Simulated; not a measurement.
Input (lattice in Å, positions in fractions of it; a bare `kind: paw` takes the build's default datasets)
```yaml
crystal:
  lattice:
    - [0.164931, -0.004567, -6.028279]
    - [5.267432, 0.029933, -0.033542]
    - [2.607765, -4.493252, -0.020768]
  atoms:
    - { symbol: B, position: [0.15033, 0.758404, 0.396793] }
    - { symbol: B, position: [0.141807, 0.071367, 0.744776] }
    - { symbol: Ir, position: [0.401618, 0.937981, 0.552998] }
    - { symbol: Ir, position: [0.400454, 0.429508, 0.559536] }
    - { symbol: Ir, position: [0.418944, 0.924137, 0.059495] }
    - { symbol: Er, position: [0.145752, 0.446857, 0.062238] }
    - { symbol: B, position: [0.661776, 0.778554, 0.388402] }
    - { symbol: B, position: [0.657447, 0.06917, 0.725771] }
    - { symbol: Ir, position: [0.889425, 0.921506, 0.562405] }
    - { symbol: Ir, position: [0.886932, 0.41823, 0.56977] }
    - { symbol: Ir, position: [0.917801, 0.924937, 0.058762] }
    - { symbol: Er, position: [0.646927, 0.427507, 0.060898] }
kpoints:
  mp_grid: { grid: [2, 3, 3] }
hamiltonian:
  xc: pbe
  pseudopotentials:
    kind: paw
    paw:
      B: "pseudopotentials/pbe/paw/dft_paw_generated_hard_1/B.paw"
      Er: "pseudopotentials/pbe/paw/dft_paw_generated_hard_1/Er.paw"
      Ir: "pseudopotentials/pbe/paw/dft_paw_generated_hard_1/Ir.paw"
scf:
  occupations: { method: fermi_dirac, width: 0.15 }
output:
  forces: true
  stress: true
```

These are results of PBE, plane waves, PAW datasets (generated hard set), not measurements.

Task: Does this run converge?

Result: Yes, in 40 iterations.

The open f shell is treated without spin here, so this is a model state and not the ground state.
